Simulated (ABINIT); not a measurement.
Crystal: HfPd.

```
Hf Pd
1.0
     3.30558    0.00000    0.00000
     0.00000    3.30558    0.00000
     0.00000    0.00000    3.30558
Hf Pd
1 1
Direct
  0.00000 0.00000 0.00000
  0.50000 0.50000 0.50000
```

The cell comes from a database or a generator and needn't be the stable form of this composition.

Program: ABINIT 10.8.3 (patched build). Alike in all runs: no spin polarisation; cell as given; smearing fermi-dirac 0.05 eV.

Task: Order these runs on this cell by their pressure, lowest first.
A. level RPBE; potentials or basis JTH PAW PBE v2.0; k mesh 8 × 8 × 8; cutoff (eV) 599; fine-grid cutoff 1197.3 eV; mesh quality not flagged
B. level LDA; potentials or basis JTH PAW LDA v2.0; k mesh 5 × 5 × 5; cutoff (eV) 626; fine-grid cutoff 1224.51 eV; mesh quality coarse
C. level BP86; potentials or basis JTH PAW PBE v2.0; k mesh 8 × 8 × 8; cutoff (eV) 599; fine-grid cutoff 1197.3 eV; mesh quality not flagged
D. level PBEsol; potentials or basis JTH PAW PBE v2.0; k mesh 10 × 10 × 10; cutoff (eV) 599; fine-grid cutoff 1197.3 eV; mesh quality not flagged

Result: B (-7.0 GPa), D (-3.8 GPa), C (3.0 GPa), A (6.5 GPa).

Caveats: some runs use coarse meshes; the PAW data sets were made with another functional, which shifts forces and pressure a little (some runs).

Runs at the PBE level aren't shown here.

Wall times with 2 atoms in the input: LDA single point, 21 s; PBEsol single point, 95 s; RPBE band structure, 1.9 min; BP86 band structure, 2 min. They ran on one thread of Arm Neoverse V1. Launch command: `abinit run.abi > log 2>&1`. The times give a sense of scale, and aren't a controlled comparison. The hosts were shared with other jobs, which can slow a run.
